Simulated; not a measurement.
Crystal: SrCo2As2.

```
Sr As Co
1.0
    -1.99076    1.99076    5.72436
     1.99076   -1.99076    5.72436
     1.99076    1.99076   -5.72436
Sr As Co
1 2 2
Direct
  0.00000 0.00000 0.00000
  0.64865 0.64865 0.00000
  0.35135 0.35135 0.00000
  0.25000 0.75000 0.50000
  0.75000 0.25000 0.50000
```

The cell is a database's computed one.

```yaml
Program: an electronic-structure code
Task: relaxation of cell and atoms
Functional: BLYP
Potentials_or_basis: built-in PAW
Cutoff: "420 eV (not typed: the program's choice for these potentials)"
k_mesh: 9 × 9 × 9
Occupations: fermi-dirac, width 0.05 eV
Spin: collinear spin, ferromagnetic start
Starting_moments: "[0.0, 0.0, 0.0, 2.0, 2.0] μB"
```

At the start: volume 18.15 Å³/atom.

**Question.** How do energy, volume and symmetry change on relaxing?

**Answer.** It ends after 9 steps and the volume is 19.55 Å³/atom (+7.7 %); space group I4/mmm (No. 139, to 0.05 Å); moment 1.06 μB per cell.

The path:
| step | energy change (eV) | largest force (eV/Å) | volume (Å³) |
| --- | --- | --- | --- |
| 1 | 0.0000 | 0.7929 | 90.75 |
| 2 | -0.1309 | 0.5527 | 97.50 |
| 3 | -0.1574 | 0.0349 | 97.56 |
| 4 | -0.1578 | 0.0040 | 97.62 |
| 5 | -0.1580 | 0.0066 | 97.62 |
| 6 | -0.1580 | 0.0000 | 97.59 |
| 7 | -0.1625 | 0.0010 | 97.59 |
| 8 | -0.1626 | 0.0003 | 97.75 |
| 9 | -0.1626 | 0.0002 | 97.75 |

Final structure:
```cif
data_structure
_symmetry_space_group_name_H-M 'P 1'
_symmetry_Int_Tables_number 1
_cell_length_a 6.6359
_cell_length_b 6.6359
_cell_length_c 6.6359
_cell_angle_alpha 144.557
_cell_angle_beta 144.557
_cell_angle_gamma 50.996
_cell_volume 97.75
loop_
_atom_site_label
_atom_site_type_symbol
_atom_site_fract_x
_atom_site_fract_y
_atom_site_fract_z
_atom_site_occupancy
Sr1 Sr 0.00000 0.00000 0.00000 1
As1 As 0.64760 0.64760 0.00000 1
As2 As 0.35240 0.35240 0.00000 1
Co1 Co 0.25000 0.75000 0.50000 1
Co2 Co 0.75000 0.25000 0.50000 1
```

Caveat: the plane-wave basis is chosen anew once the cell has moved, so the energies of steps on either side of that aren't comparable; the PAW data sets come from PBE, with cores solved anew for the run's functional, which leaves a small shift of forces and pressure.

The BLYP cell relaxation behind this (5 atoms in its input) took 93 s of wall time on 2 threads of Intel Xeon 6975P-C (Granite Rapids), with a peak memory of 0.78 GiB. Command: `dft run input.yaml --threads 2 --pin off --max-ram 5632MiB --backend cpu --events-out ev --progress --plain --runs-dir out`. The host was shared, so the time is rough. The program was a development build.
